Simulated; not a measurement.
# LaBi (Fm-3m): further runs

One crystal, LaBi, is run at these levels: PBE; tasks: relaxation of cell and atoms.

Everything below comes from runs of the program. Logs are shortened: lines on timing, memory, paths and dates and some standing lists are left out, and cuts for length are marked.

**1. The crystal as given**

The structure is cubic, space group Fm-3m (No. 225). Conventional cell: a = 6.565 Å, b = 6.565 Å, c = 6.565 Å, α = 90.00°, β = 90.00°, γ = 90.00°. Bi (site symmetry m-3m) has 6 La at 3.28 Å as nearest neighbours. La (site symmetry m-3m) is surrounded by 6 Bi at 3.28 Å.

**2. Relaxation of cell and atoms, PBE, target pressure 20 GPa, at which the enthalpy is minimised**

input.yaml

```yaml
crystal:
  lattice:
    - [0.0, 3.2825, 3.2825]
    - [3.2825, 0.0, 3.2825]
    - [3.2825, 3.2825, 0.0]
  atoms:
    - { symbol: Bi, position: [0.5, 0.5, 0.5] }
    - { symbol: La, position: [0.0, 0.0, 0.0] }
kpoints:
  mp_grid: { grid: [7, 7, 7] }
scf:
  occupations: { method: fermi_dirac, width: 0.05 }
hamiltonian:
  xc: pbe
  pseudopotentials: { kind: all_electron, lapw: { basis_error: 0.001 } }
output:
  forces: true
  stress: true
relax:
  f_tol: 0.005
  max_steps: 60
  cell: { p_target: 20.0 }
```

Potentials or basis: all-electron LAPW, scalar-relativistic.

Started as:

```sh
$ dft run input.yaml --threads 2 --pin off --max-ram 6144MiB --backend cpu --events-out ev --progress --plain --runs-dir out
```

Output:

```text
Warning: RAYON_NUM_THREADS=2 ignored (pool sized by the plan → 2); use --threads N
The last accepted step is kept in <dir> (removed where the run ends without a failure and the disk answers)
LAPW: plane waves up to 6.790 Å⁻¹, error target 1.0e-3 eV per atom; small_component_spin mean_spin; La in spheres of 1.530 Å, 29 of its electrons in bands, Dirac shells []; Bi in spheres of 1.654 Å, 37 of its electrons in bands, Dirac shells [] (how accurate: hamiltonian.pseudopotentials.lapw.basis_error, Limitations)
Engine: dft, aarch64-unknown-linux-gnu
Pseudopotentials: kind: all_electron
Pseudopotential: Bi, LAPW, valence charge 37, lapw/all_electron/scalar/gaussian/Bi, Koelling and Harmon's equation, gaussian nucleus
Pseudopotential: La, LAPW, valence charge 29, lapw/all_electron/scalar/gaussian/La, Koelling and Harmon's equation, gaussian nucleus
Functional definition: PBE
  parameter kappa = 0.804
  parameter beta = 0.06672455060314922
  exchange = pbe_x(kappa = kappa, mu = beta*pi^2/3)
  correlation = pbe_c(beta = beta)
Crystal: 2 atoms, lattice volume = 70.737 Å³
Basis set: ecut = 175.65113734787818 eV, 339 PW (Γ), exchange–correlation at level 2
Bands: 40, of which v1, the nominal top of the filled ones, is band 33 counted from 1 (32 counted from 0)
Symmetry: 48 space group operations
Space group: Fm-3m (ITA 225), of the structure as read, at distance tolerance 4.1e-5 Å
k-points: 20 of 343
Non-local potential: Bi, projectors of the file, none
Non-local potential: La, projectors of the file, none
Initial density: superposition of atomic densities (chi_scale 0.1, normalization cell, long waves kept (reshape's long-wave potential 0.00 eV rms))
Initial wavefunctions: plane waves of lowest kinetic energy (no species holds an atomic orbital)
Functional: x = pbe(κ = 0.804, μ = 0.2195149727645171), c = pbe(β = 0.06672455060314922)
iter 1 solved again at ethr=3.49e-4 eV; its pass at ethr=1.00e-1 eV (dr2=2.30e-1 eV) is discarded
SCF iter   1: F=—  HF=-816816.307400 eV  |F-HF|=—  |Δ(HF+E_count)|=         —  Δρ=1.30e-2  dr2=2.30e-1  ethr=3.49e-4  ⟨swp⟩=2.0  Hψ=4907  notcnv=0
preconditioner: auto → none  [insulator: Δε(μ)=0.338 eV  Ē_g=16.135 eV  σ=0.050 eV  W_gap=0.83  n_scr=14 (ndim 8)  ℏωp=21.6 eV  f_vac=0.011  D(μ)=0.30/eV (n_scr^D=0)  ε∞_Penn≈2.8]
SCF iter   2: F=—  HF=-816816.283480 eV  |F-HF|=—  |Δ(HF+E_count)|=   2.39e-2  Δρ=5.40e-3  dr2=3.18e-2  ethr=3.49e-4  ⟨swp⟩=2.0  Hψ=2430  notcnv=0
iter 3 solved again at ethr=4.24e-6 eV; its pass at ethr=4.81e-5 eV (dr2=2.80e-3 eV) is discarded
SCF iter   3: F=—  HF=-816816.289283 eV  |F-HF|=—  |Δ(HF+E_count)|=   5.80e-3  Δρ=1.35e-3  dr2=2.80e-3  ethr=4.24e-6  ⟨swp⟩=2.0  Hψ=4111  notcnv=0
SCF iter   4: F=—  HF=-816816.289407 eV  |F-HF|=—  |Δ(HF+E_count)|=         —  Δρ=3.45e-4  dr2=1.45e-4  ethr=4.24e-6  ⟨swp⟩=2.0  Hψ=2424  notcnv=0
the basis was enlarged: its passes take 106.7 KiB over the memory plan, 2 of 2 planned eigensolver slots
SCF iter   5: F=—  HF=-816816.289305 eV  |F-HF|=—  |Δ(HF+E_count)|=   1.02e-4  Δρ=7.68e-5  dr2=3.33e-6  ethr=2.20e-7  ⟨swp⟩=3.0  Hψ=2481  notcnv=0
SCF iter   6: F=—  HF=-816816.289314 eV  |F-HF|=—  |Δ(HF+E_count)|=   9.18e-6  Δρ=1.71e-5  dr2=1.10e-7  ethr=5.05e-9  ⟨swp⟩=3.0  Hψ=2545  notcnv=0
SCF iter   7: F=-816816.289315 eV  HF=-816816.289315 eV  |F-HF|=2.96e-8  |Δ(HF+E_count)|=   4.51e-7  Δρ=5.56e-6  dr2=1.74e-8  ethr=1.67e-10  ⟨swp⟩=3.0  Hψ=2566  notcnv=0
SCF 1 converged in 7 iterations: F = -816816.289315 eV  dr2 = 1.74e-8
relax step   1: F+E_penalty+E_count = -816816.28931480 eV  Δ(F+E_penalty+E_count) = +0.000e0 eV  max|allowed force component| = 3.698e-31 eV/Å  Δτ_max = 0.0000 Å  P = +2.293 GPa  Ω = 70.737 Å³  (7 SCF iters, accepted)
Crystal: 2 atoms, lattice volume = 60.888 Å³
Basis set: ecut = 194.11613100309265 eV, 339 PW (Γ), exchange–correlation at level 2
Initial density: handed on by an earlier stage of this run
Initial wavefunctions: those handed on with the density
iter 1 solved again at ethr=6.25e-5 eV; its pass at ethr=1.00e-1 eV (dr2=4.13e-2 eV) is discarded
SCF iter   1: F=—  HF=-816815.851191 eV  |F-HF|=—  |Δ(HF+E_count)|=         —  Δρ=5.13e-3  dr2=4.12e-2  ethr=6.25e-5  ⟨swp⟩=3.0  Hψ=4036  notcnv=0
preconditioner: auto → none  [insulator: Δε(μ)=0.429 eV  Ē_g=16.426 eV  σ=0.050 eV  W_gap=0.59  n_scr=14 (ndim 8)  ℏωp=23.3 eV  f_vac=0.027  D(μ)=0.72/eV (n_scr^D=0)  ε∞_Penn≈3.0]
iter 2 solved again at ethr=1.53e-6 eV; its pass at ethr=6.24e-5 eV (dr2=1.01e-3 eV) is discarded
SCF iter   2: F=—  HF=-816815.836379 eV  |F-HF|=—  |Δ(HF+E_count)|=   1.48e-2  Δρ=9.49e-4  dr2=1.02e-3  ethr=1.53e-6  ⟨swp⟩=2.0  Hψ=4146  notcnv=0
SCF iter   3: F=—  HF=-816815.834342 eV  |F-HF|=—  |Δ(HF+E_count)|=   2.04e-3  Δρ=4.85e-4  dr2=2.74e-4  ethr=1.53e-6  ⟨swp⟩=3.0  Hψ=2427  notcnv=0
SCF iter   4: F=—  HF=-816815.834345 eV  |F-HF|=—  |Δ(HF+E_count)|=   3.20e-6  Δρ=1.44e-4  dr2=1.62e-5  ethr=4.15e-7  ⟨swp⟩=2.0  Hψ=2363  notcnv=0
SCF iter   5: F=—  HF=-816815.834357 eV  |F-HF|=—  |Δ(HF+E_count)|=   1.24e-5  Δρ=2.24e-5  dr2=2.99e-7  ethr=2.46e-8  ⟨swp⟩=3.0  Hψ=2414  notcnv=0
SCF iter   6: F=-816815.834357 eV  HF=-816815.834358 eV  |F-HF|=2.15e-8  |Δ(HF+E_count)|=   3.11e-7  Δρ=2.39e-6  dr2=3.58e-9  ethr=4.53e-10  ⟨swp⟩=3.0  Hψ=2423  notcnv=0
SCF 2 converged in 6 iterations: F = -816815.834357 eV  dr2 = 3.58e-9
relax step   2: F+E_penalty+E_count = -816815.83435748 eV  Δ(F+E_penalty+E_count) = +4.550e-1 eV  max|allowed force component| = 3.123e-31 eV/Å  Δτ_max = 0.0000 Å  P = +13.844 GPa  Ω = 60.888 Å³  (6 SCF iters, accepted)
Crystal: 2 atoms, lattice volume = 56.691 Å³
Basis set: ecut = 203.58084581250145 eV, 339 PW (Γ), exchange–correlation at level 2
iter 1 solved again at ethr=1.55e-5 eV; its pass at ethr=1.00e-1 eV (dr2=1.02e-2 eV) is discarded
SCF iter   1: F=—  HF=-816815.375961 eV  |F-HF|=—  |Δ(HF+E_count)|=         —  Δρ=2.65e-3  dr2=9.59e-3  ethr=1.55e-5  ⟨swp⟩=3.0  Hψ=4034  notcnv=0
preconditioner: auto → none  [insulator: Δε(μ)=0.404 eV  Ē_g=16.775 eV  σ=0.050 eV  W_gap=0.56  n_scr=14 (ndim 8)  ℏωp=24.2 eV  f_vac=0.015  D(μ)=0.67/eV (n_scr^D=0)  ε∞_Penn≈3.1]
iter 2 solved again at ethr=1.16e-7 eV; its pass at ethr=1.45e-5 eV (dr2=7.64e-5 eV) is discarded
SCF iter   2: F=—  HF=-816815.372347 eV  |F-HF|=—  |Δ(HF+E_count)|=   3.61e-3  Δρ=3.58e-4  dr2=7.77e-5  ethr=1.16e-7  ⟨swp⟩=2.5  Hψ=4030  notcnv=0
SCF iter   3: F=—  HF=-816815.371987 eV  |F-HF|=—  |Δ(HF+E_count)|=   3.60e-4  Δρ=2.60e-4  dr2=7.15e-5  ethr=1.16e-7  ⟨swp⟩=3.0  Hψ=2447  notcnv=0
SCF iter   4: F=—  HF=-816815.371983 eV  |F-HF|=—  |Δ(HF+E_count)|=   4.12e-6  Δρ=8.21e-5  dr2=5.42e-6  ethr=1.08e-7  ⟨swp⟩=2.0  Hψ=2364  notcnv=0
SCF iter   5: F=—  HF=-816815.371985 eV  |F-HF|=—  |Δ(HF+E_count)|=   1.91e-6  Δρ=1.46e-5  dr2=1.09e-7  ethr=8.21e-9  ⟨swp⟩=2.6  Hψ=2379  notcnv=0
SCF iter   6: F=-816815.371985 eV  HF=-816815.371985 eV  |F-HF|=2.56e-9  |Δ(HF+E_count)|=   1.40e-7  Δρ=1.26e-6  dr2=8.99e-10  ethr=1.65e-10  ⟨swp⟩=3.0  Hψ=2425  notcnv=0
[... 10 lines left out ...]
SCF iter   4: F=—  HF=-816815.496199 eV  |F-HF|=—  |Δ(HF+E_count)|=   1.23e-7  Δρ=1.77e-5  dr2=2.50e-7  ethr=5.43e-9  ⟨swp⟩=2.0  Hψ=2363  notcnv=0
SCF iter   5: F=-816815.496199 eV  HF=-816815.496199 eV  |F-HF|=7.22e-9  |Δ(HF+E_count)|=   1.26e-7  Δρ=3.16e-6  dr2=5.38e-9  ethr=3.79e-10  ⟨swp⟩=2.8  Hψ=2389  notcnv=0
SCF 4 converged in 5 iterations: F = -816815.496199 eV  dr2 = 5.38e-9
relax step   4: F+E_penalty+E_count = -816815.49619885 eV  Δ(F+E_penalty+E_count) = -1.242e-1 eV  max|allowed force component| = 2.794e-31 eV/Å  Δτ_max = 0.0000 Å  P = +19.830 GPa  Ω = 57.645 Å³  (5 SCF iters, accepted)
Crystal: 2 atoms, lattice volume = 57.566 Å³
Basis set: ecut = 201.51296171475232 eV, 339 PW (Γ), exchange–correlation at level 2
iter 1 solved again at ethr=1.47e-8 eV; its pass at ethr=1.00e-1 eV (dr2=9.68e-6 eV) is discarded
SCF iter   1: F=—  HF=-816815.486331 eV  |F-HF|=—  |Δ(HF+E_count)|=         —  Δρ=4.83e-5  dr2=3.28e-6  ethr=1.47e-8  ⟨swp⟩=4.0  Hψ=4017  notcnv=0
preconditioner: auto → none  [insulator: Δε(μ)=0.450 eV  Ē_g=16.827 eV  σ=0.050 eV  W_gap=0.64  n_scr=14 (ndim 8)  ℏωp=24.0 eV  f_vac=0.017  D(μ)=0.71/eV (n_scr^D=0)  ε∞_Penn≈3.0]
iter 2 solved again at ethr=5.67e-11 eV; its pass at ethr=4.98e-9 eV (dr2=3.74e-8 eV) is discarded
SCF iter   2: F=—  HF=-816815.486331 eV  |F-HF|=—  |Δ(HF+E_count)|=   3.94e-7  Δρ=6.36e-6  dr2=3.79e-8  ethr=5.67e-11  ⟨swp⟩=2.2  Hψ=4008  notcnv=0
SCF iter   3: F=-816815.486331 eV  HF=-816815.486331 eV  |F-HF|=9.90e-9  |Δ(HF+E_count)|=   1.31e-7  Δρ=4.10e-6  dr2=2.03e-8  ethr=5.67e-11  ⟨swp⟩=3.0  Hψ=2436  notcnv=0
SCF 5 converged in 3 iterations: F = -816815.486331 eV  dr2 = 2.03e-8
relax step   5: F+E_penalty+E_count = -816815.48633081 eV  Δ(F+E_penalty+E_count) = +9.868e-3 eV  max|allowed force component| = 1.890e-31 eV/Å  Δτ_max = 0.0000 Å  P = +19.996 GPa  Ω = 57.566 Å³  (3 SCF iters, accepted)
iter 1 solved again at ethr=3.79e-11 eV; its pass at ethr=1.00e-1 eV (dr2=2.50e-8 eV) is discarded
SCF iter   1: F=—  HF=-816815.486331 eV  |F-HF|=—  |Δ(HF+E_count)|=         —  Δρ=4.11e-6  dr2=2.05e-8  ethr=3.79e-11  ⟨swp⟩=6.5  Hψ=4871  notcnv=0
preconditioner: auto → none  [insulator: Δε(μ)=0.450 eV  Ē_g=16.829 eV  σ=0.050 eV  W_gap=0.64  n_scr=14 (ndim 8)  ℏωp=24.0 eV  f_vac=0.017  D(μ)=0.71/eV (n_scr^D=0)  ε∞_Penn≈3.0]
iter 2 solved again at ethr=1.00e-12 eV; its pass at ethr=3.10e-11 eV (dr2=5.82e-10 eV) is discarded
SCF iter   2: F=-816815.486332 eV  HF=-816815.486332 eV  |F-HF|=1.75e-9  |Δ(HF+E_count)|=   9.10e-7  Δρ=1.13e-6  dr2=5.79e-10  ethr=4.39e-12 (applied; sched 1.00e-12)  ⟨swp⟩=2.0  Hψ=4004  notcnv=0
SCF 6 converged in 2 iterations: F = -816815.486332 eV  dr2 = 5.79e-10
relax step   6: F+E_penalty+E_count = -816815.48633186 eV  Δ(F+E_penalty+E_count) = -1.051e-6 eV  max|allowed force component| = 3.944e-31 eV/Å  Δτ_max = 0.0000 Å  P = +19.997 GPa  Ω = 57.566 Å³  stress off target by 3.35e-3 GPa  SCF on the basis re-selected at this cell (its energy is not comparable with the rows above)  (2 SCF iters)
basis re-selected at this cell: Δ(F+E_penalty+E_count) = -1.051e-6 eV, ΔP = +0.000 GPa vs the last step (what re-selecting the basis moved, after the strain that the cell walked since its last selection, with what the two solves' SCF thresholds leave and, on support functions, any second-order correction that the steps lacked; it is no measure of the basis error at this ecutwfc). This SCF's stress stands 3.35e-3 GPa from its target on what of the cell is left free (relax.cell.stress_tol is 5.00e-2 GPa) and its largest allowed force component is 3.94e-31 eV/Å (relax.f_tol is 5.00e-3 eV/Å): within both
SCF converged after 2 iterations
Free energy (F): -816815.486332 eV
Harris-Foulkes:  -816815.486332 eV  (|F-HF|=1.75e-9)
Internal energy: -816815.481020 eV  (E = F + TS)
E sigma→0 (E₀):  -816815.483676 eV
Entropy (-TS):   -0.005311 eV (-2.656 meV/atom)
Fermi energy:    17.378496 eV
--- Per-component energies (eV) ---
  E_band       = -4803.198467
  E_kinetic    = 924884.352555
  E_xc         = -16361.486739
  E_electrostatic = -1725338.346837  (all electrons and nuclei)
  E_smearing   = -0.005311  (= −TS)
  E_closure    = 0.000000  (closes the sum)
  E_atoms      = -816805.463323  (free atoms, spherical and without spin; not in F)
  Σ components = -816815.486332   (vs F -816815.486332, Δ=0.00e0)
  Basis errors (estimates in eV, not in F): energy 5.4e-4 per atom: plane waves 5.2e-4 (2.8e-4 summed), levels above the bands 9.2e-26, relativity 1.6e-8, radial functions 2.7e-5, core shells 2.9e-8; eigenvalues (radial functions only) 6.1e-7; not estimated: angular momenta, meshes, grids; target (lapw.basis_error) 1.0e-3; muffin-tin radii La 1.428 Å, Bi 1.545 Å
--- Forces (eV/Å), atoms counted from 1 ---
  atom   1  Bi     0.00000000    -0.00000000     0.00000000
  atom   2  La     0.00000000    -0.00000000     0.00000000
  max |Σ_I F_I| component: 1.25e-30 eV/Å
--- Stress (GPa, compression-positive) ---
       19.996646       0.000000       0.000000
        0.000000      19.996646       0.000000
        0.000000       0.000000      19.996646
  P = ⅓ Tr σ = 19.9966 GPa (199.966 kbar)
--- Relaxed structure (5 steps of the walk, 5 accepted, 1 SCFs on fresh bases) ---
  F+E_penalty+E_count = -816815.48633186 eV   max|allowed force component| = 3.944e-31 eV/Å   (the final SCF, on the basis selected at the relaxed cell)
  cell:  # Å, volume = 57.5660 Å³
    - [2.1782715449351266e-33, 3.064634771748534, 3.064634771748534]
    - [3.064634771748534, 8.893016492440468e-34, 3.064634771748534]
    - [3.064634771748534, 3.064634771748534, 6.982251988827239e-34]
  atoms:
    - { symbol: Bi, position: [0.5, 0.5, 0.5] }
    - { symbol: La, position: [-1.2834643574553796e-35, 1.7724031602955098e-35, 2.872515466685764e-35] }
```

Run time: 16 s. Hardware: 2 threads of Arm Neoverse V2, shared host; peak memory 0.22 GiB.

Results:

- Free energy: -816815.4863 eV
- Relaxed volume: 28.78 Å³/atom
- Relaxed cell: a = 4.334 Å, b = 4.334 Å, c = 4.334 Å, α = 60.00°, β = 60.00°, γ = 60.00°
- Space group after relaxing (to 0.05 Å): Fm-3m (No. 225)
- Energy change on relaxing (the enthalpy is what falls): +401.5 meV/atom
- Ionic steps: 6
- Pressure after relaxing: 20.0 GPa

Step by step:
```csv
step,energy change (eV),largest force (eV/Å),volume (Å³)
1,0.0000,0.0000,70.74
2,0.4550,0.0000,60.89
3,0.9173,0.0000,56.69
4,0.7931,0.0000,57.65
5,0.8030,0.0000,57.57
6,0.8030,0.0000,57.57
```

Final structure:
```
Bi La
1.0
     0.00000    3.06463    3.06463
     3.06463    0.00000    3.06463
     3.06463    3.06463    0.00000
Bi La
1 1
Direct
  0.50000 0.50000 0.50000
  0.00000 0.00000 0.00000
```

Caveat: the volume moved by over 15 %; spin-orbit coupling is left out, which moves the levels of the heavy elements.

(Part 1 of 2 ends here.)
